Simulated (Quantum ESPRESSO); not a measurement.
TiNi under changes of volume

One of the cells (13.340 Å³/atom); the others are scaled copies at fixed shape and fractional positions:

```
Ni Ti
1.0
     2.98807    0.00000    0.00000
     0.00000    2.98807    0.00000
     0.00000    0.00000    2.98807
Ni Ti
1 1
Direct
  0.00000 0.00000 0.00000
  0.50000 0.50000 0.50000
```

The cell comes from a database or a generator and needn't be the stable form of this composition.

```yaml
Program: Quantum ESPRESSO 7.5
Functional: PBE
Potentials_or_basis: SSSP 1.3 efficiency PBE
Cutoff: 748 eV
Density_cutoff: 5987 eV
k_mesh: 9 × 9 × 9
Occupations: fermi-dirac, width 0.05 eV
Spin: collinear spin, ferromagnetic start
Starting_moments: "[1.0, 1.0] μB"
```

```csv
volume (Å³/atom),energy over the lowest point (meV/atom),pressure (GPa)
12.539,?,?
12.806,28.08,11.4
13.073,12.47,7.3
13.340,3.32,3.7
13.606,0.00,0.3
13.873,1.93,-2.7
14.140,8.61,-5.4
```

**Question.** What does the run at 12.539 Å³/atom give?

**Answer.** Energy over the lowest point 50.86 meV/atom; pressure 15.9 GPa.

Worked out: A Birch-Murnaghan fit of order 3 (a polynomial in V^(-2/3)) to the other rows has its minimum at 13.64 Å³/atom with B0 = V·E''(V) = 159 GPa and B' = 4.2. It gives 50.86 meV/atom at 12.539 Å³/atom, against the run's 50.86, and -dE/dV = 16.0 GPa, against 15.9.

Energies are extrapolated to zero smearing.

Time and hardware: 7 timed runs behind this (PBE single point; inputs of 2 atoms) needed 71 to 95 s of wall time each (median 83 s), on one thread of Arm Neoverse V2. Launch command: `OMP_NUM_THREADS=1 pw.x -in pw.in > pw.out`. The hosts were shared with other jobs.
